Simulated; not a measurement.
LaNbO₄ (I4_1/a) from a database of computed structures, relaxed with r2SCAN. Space group I4_1/a (No. 88), tetragonal; a = 5.406 Å, c = 11.624 Å in the conventional setting, 14.16 Å³ an atom. La is surrounded by 8 O at 2.51 Å; Nb is surrounded by 4 O at 1.87 Å; O is surrounded by 1 Nb at 1.87 Å and 2 La at 2.51 Å.

3 runs of the program on this cell differ in the functional (and in the settings that go with it). Levels are in eV from each run's valence top; v1 is the last filled band, c1 the first empty one.

Run A, mean stress -2.0 GPa (compression positive):
```
point     v5     v3     v1    c1    c2    c3
    Γ  -0.91  -0.46  -0.03  6.85  7.08  7.14
    X  -0.89  -0.54  -0.35  6.58  6.58  7.23
    P  -1.02  -0.45  -0.40  6.59  6.59  7.24
    N  -0.70  -0.49  -0.11  6.94  6.96  7.08
    M  -0.64  -0.47   0.00  6.61  6.61  7.15
    S  -0.66  -0.45   0.00  6.83  6.99  7.08
```

Run B, mean stress -2.0 GPa (compression positive):
```
point     v5     v3     v1    c1    c2    c3
    Γ  -0.90  -0.46  -0.03  6.07  6.30  6.36
    X  -0.88  -0.53  -0.35  5.81  5.81  6.45
    P  -1.02  -0.44  -0.40  5.82  5.82  6.46
    N  -0.70  -0.48  -0.11  6.16  6.18  6.30
    M  -0.64  -0.47   0.00  5.84  5.84  6.38
    S  -0.66  -0.44   0.00  6.05  6.21  6.30
```

Run C, mean stress 0.0 GPa (compression positive):
```
point     v5     v3     v1    c1    c2    c3
    Γ  -0.85  -0.44  -0.03  4.96  5.04  5.21
    X  -0.83  -0.51  -0.33  4.70  4.70  5.20
    P  -0.97  -0.43  -0.37  4.71  4.71  5.21
    N  -0.66  -0.46  -0.10  5.00  5.01  5.15
    M  -0.61  -0.45   0.00  4.75  4.75  5.23
    S  -0.63  -0.42   0.00  4.93  5.02  5.16
```

Problem. Match the runs to r2SCAN, HSE06, PBE0.

Solution. A is PBE0, B is HSE06, C is r2SCAN. In order of the gap: r2SCAN 4.67, HSE06 5.78, PBE0 6.55 eV. The stress vanishes for r2SCAN, which relaxed the cell.

No spin polarisation and no zero-point or thermal motion.

Spin-orbit coupling is left out.

The program warns that its thresholds are loose for a hybrid's stress.

Wall times with 12 atoms in the input: r2SCAN single point, 6.8 s; PBE band structure, 7.5 s; PBE relaxation, 53 s; r2SCAN relaxation, 60 s; PBE0 single point, 1.8 min; HSE06 single point, 1.9 min. They ran on one NVIDIA H100 GPU, with 2 threads of AMD EPYC 7R13 (Zen 3). Each time covers all that its run computed. The hosts were shared, so the times are rough. The program was a development build.
